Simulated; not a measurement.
The system is Al2O3.

```
CELL_PARAMETERS angstrom
2.88432 0.00000 0.00000
-1.44216 2.49790 0.00000
0.00000 0.00000 9.33675
ATOMIC_POSITIONS crystal
Al 0.00000 0.00000 0.85001
Al 0.00000 0.00000 0.14999
O 0.33333 0.66667 0.77768
O 0.66667 0.33333 0.00000
O 0.33333 0.66667 0.22232
```

Measurements of this composition are mostly on another form, of space group No. 167.

```yaml
Program: an electronic-structure code
Task: relaxation of cell and atoms
Functional: RPBE
Dispersion: D4
Potentials_or_basis: built-in PAW
Cutoff: "420 eV (not typed: the program's choice for these potentials)"
k_mesh: 11 × 11 × 3
Occupations: fermi-dirac, width 0.05 eV
Spin: no spin polarisation
```

At the start: volume 13.45 Å³/atom.

How do energy, volume and symmetry change on relaxing?

It ends after 16 steps and the volume is 10.22 Å³/atom (-24.1 %); space group P-6m2 (No. 187, to 0.05 Å).

Step by step:
```
step  energy change (eV)  largest force (eV/Å)  volume (Å³)
   1              0.0000                0.2534        67.27
   2             -0.0145                0.0536        65.86
   3             -0.0269                0.0785        63.73
   4             -0.0432                0.1214        60.70
   5             -0.0699                0.1854        57.55
   6             -0.1032                0.2215        54.26
   7             -0.1357                0.0522        51.07
   8             -0.1347                0.0168        51.70
   9             -0.1347                0.0257        51.69
  10             -0.1348                0.0010        51.69
  11             -0.1227                0.0009        51.69
  12             -0.1259                0.0052        51.14
  13             -0.1258                0.0009        51.17
  14             -0.1238                0.0009        51.17
  15             -0.1242                0.0032        51.08
  16             -0.1239                0.0031        51.08
```

Final structure:
```cif
data_structure
_symmetry_space_group_name_H-M 'P 1'
_symmetry_Int_Tables_number 1
_cell_length_a 2.8629
_cell_length_b 2.8629
_cell_length_c 7.1961
_cell_angle_alpha 90.000
_cell_angle_beta 90.000
_cell_angle_gamma 120.000
_cell_volume 51.08
loop_
_atom_site_label
_atom_site_type_symbol
_atom_site_fract_x
_atom_site_fract_y
_atom_site_fract_z
_atom_site_occupancy
Al1 Al 0.00000 0.00000 0.80719 1
Al2 Al 0.00000 0.00000 0.19281 1
O1 O 0.33333 0.66667 0.71179 1
O2 O 0.66667 0.33333 0.00000 1
O3 O 0.33333 0.66667 0.28821 1
```

Caveat: the volume moved by over 15 %; the plane-wave basis is chosen anew once the cell has moved, so the energies of steps on either side of that aren't comparable; the pressure holds a Pulay correction of +0.6 GPa for the finite cutoff; the PAW data sets come from PBE, with cores solved anew for the run's functional, which leaves a small shift of forces and pressure.

A run of the RPBE+D4 cell relaxation behind this (5 atoms in its input) took 57 s (wall time) on one thread of Intel Xeon at 2.3 GHz, with a peak memory of 0.38 GiB. The command was `dft run input.yaml --threads 1 --pin off --max-ram 3584MiB --backend cpu --events-out ev --progress --plain --runs-dir out`. The host was shared with other jobs. The program was a development build.
